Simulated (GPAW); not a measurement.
A run of GPAW 26.7.0 is set up as follows.

run.py

```python
from ase.dft.bandgap import bandgap
from ase.io import read, write
from ase.units import GPa
from gpaw import GPAW, PW, setup_paths

setup_paths.insert(0, '.')

atoms = read('MnNi3.xyz')
atoms.set_initial_magnetic_moments([1.0, -0.5, 1.0, -2.0])

calc = GPAW(mode=PW(600),
            xc='PBEsol',
            kpts={'size': (7, 7, 7), 'gamma': True},
            occupations={'name': 'fermi-dirac', 'width': 0.05},
            nbands=54,
            convergence={'density': 1e-05, 'energy': 1e-05},
            maxiter=150,
            txt='gpaw.txt')
atoms.calc = calc
energy = atoms.get_potential_energy()
forces = atoms.get_forces()
stress = atoms.get_stress()
calc.write('gs.gpw')
write('result.traj', atoms)
print(f'Energy: {energy:.6f} eV')
print('Forces (eV/A):')
print(forces.round(4))
print('Stress (GPa):', (stress / GPa).round(3))
print('Moments:', calc.get_magnetic_moments().round(3))
print('Fermi level:', round(calc.get_fermi_level(), 4), 'eV')
print(f'Gap: {bandgap(calc)[0]:.4f} eV, direct: {bandgap(calc, direct=True)[0]:.4f} eV')
```

File MnNi3.xyz:

```xyz
4
Lattice="3.5930000000 0.0000000000 0.0000000000 0.0000000000 3.5930000000 0.0000000000 0.0000000000 0.0000000000 3.5930000000" Properties=species:S:1:pos:R:3 pbc="T T T"
Ni     1.7965000000      1.7965000000      0.0000000000
Ni     1.7965000000      0.0000000000      1.7965000000
Ni     0.0000000000      1.7965000000      1.7965000000
Mn     0.0000000000      0.0000000000      0.0000000000
```

Potentials or basis: PAW data sets generated in the run's folder for this functional, pw.

Command:

```console
$ gpaw-setup -f PBEsol Mn Ni
$ OMP_NUM_THREADS=1 python run.py
```

Task: Estimate the site moments.

Result: Ni -0.55; Mn -3.13 μB.

Task: Estimate the pressure.

Result: -11.6 GPa.

Task: What does it give for the net moment?

Result: -4.77 μB per cell.

Task: What does it give for the band gap on the k mesh?

Result: None (metal or under the smearing width).

Caveat: the stock nickel data set gives pressures a few GPa off other programs.

Cost: the PBEsol single point behind this (4 atoms in its input) took 4.6 min of wall time on one thread of Arm Neoverse V1. The host was shared, so the time is rough.
